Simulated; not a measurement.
Bi2Te3: a faulty run and its cure

Intended: Bi2Te3, PBE, plane waves and PAW. The input:

```yaml
crystal:
  lattice:
    - [2.2085012539, 1.2750787934, 9.94667]
    - [-2.2085012539, 1.2750787934, 9.94667]
    - [0.0, -2.5501575869, 9.94667]
  atoms:
    - { symbol: Bi, position: [0.812, 0.812, 0.812] }
    - { symbol: Bi, position: [0.402, 0.402, 0.402] }
    - { symbol: Te, position: [0.611, 0.611, 0.611] }
    - { symbol: Te, position: [0.2, 0.2, 0.2] }
    - { symbol: Te, position: [0.0, 0.0, 0.0] }
basis:
  ecutwfc: 420
kpoints:
  mp_grid: { grid: [12, 12, 12] }
hamiltonian:
  xc: pbe
scf:
  occupations: { method: gaussian, width: 0.1 }
  max_iter: 12
  convergence: { dr2_threshold: "1e-19 eV" }
output:
  forces: true
  stress: true
  eigenvalues: true
```

Command:

```bash
dft run input.yaml --threads 1 --pin off --max-ram 2560MiB --backend cpu --events-out ev --progress --plain --runs-dir out
```

Output, shortened (HF is the Harris–Foulkes energy, dr2 the density residual in eV):

```text
basis.fft_grid_basis auto: the FFT boxes are laid along the combinations [[1, 0, -1], [0, 1, -1], [0, 0, 1]] of the cell's own vectors, 4.417, 4.417 and 10.268 Å long. The dense box has 30×30×72 points. Along the cell's own vectors, as sized, it would have 72×72×72, 5.76 times as many. Of the 6 symmetry operations that the crystal satisfies within crystal.symmetry.tolerance (time reversal apart …
Pseudopotential: Bi, paw, valence charge 15, recommended cutoff 420 eV (normal)
Pseudopotential: Te, paw, valence charge 16, recommended cutoff 420 eV (normal)
Crystal: 5 atoms, lattice volume = 168.060 Å³
Basis set: ecut = 420 eV, 3279 PW (Γ), FFT grids on a1−a3, a2−a3, a3, exchange–correlation on 60×60×144 points (8 copies of the dense FFT grid, shifted against one another)
Bands: 47, of which v1, the nominal top of the filled ones, is band 39 counted from 1 (38 counted from 0)
Symmetry: 6 space group operations
Space group: R3m (ITA 160), of the structure as read, at distance tolerance 5.5e-5 Å
k-points: 189 of 1728 (time reversal used)
Initial density: superposition of atomic densities, corrected by the library's trained network
SCF iter   1: HF=-45732.674534 eV  Δρ=2.48e-3  dr2=6.95e-2
SCF iter   2: HF=-45732.666431 eV  Δρ=1.49e-3  dr2=3.19e-2
SCF iter   3: HF=-45732.663053 eV  Δρ=5.67e-4  dr2=4.02e-3
SCF iter   4: HF=-45732.662525 eV  Δρ=2.96e-4  dr2=7.32e-4
   ...
SCF iter  10: HF=-45732.662487 eV  Δρ=6.22e-7  dr2=1.79e-9
SCF iter  11: HF=-45732.662487 eV  Δρ=2.67e-7  dr2=3.32e-10
SCF iter  12: HF=-45732.662487 eV  Δρ=9.00e-8  dr2=3.15e-11
Error: did not converge after 12 iterations: dr2 = 3.15e-11 (threshold 1.00e-19), under the density mixer `msr1`, which `scf.mixing.algorithm: auto` chose by the deck's other keys (type `scf.mixing.algorithm: msr1` to keep it); raise `scf.max_iter`, which need not help a stalled SCF …
```

Problem. Name the fault and the cure.

Solution. The fault is an SCF threshold too tight for the iterations allowed. The residual can't fall so far within the iterations allowed. The cure is the default threshold.

Fix:

```diff
 scf:
-  max_iter: 12
-  convergence: { dr2_threshold: "1e-19 eV" }
```

Result of the mended run: a largest force of 1.216 eV/Å, no gap.

Time of the mended run: 2.9 min on 1 thread of Intel(R) Xeon(R) Processor @ 2.70GHz, on a shared host, peak memory 1.1 GiB.

This form isn't the usual stable structure of the compound.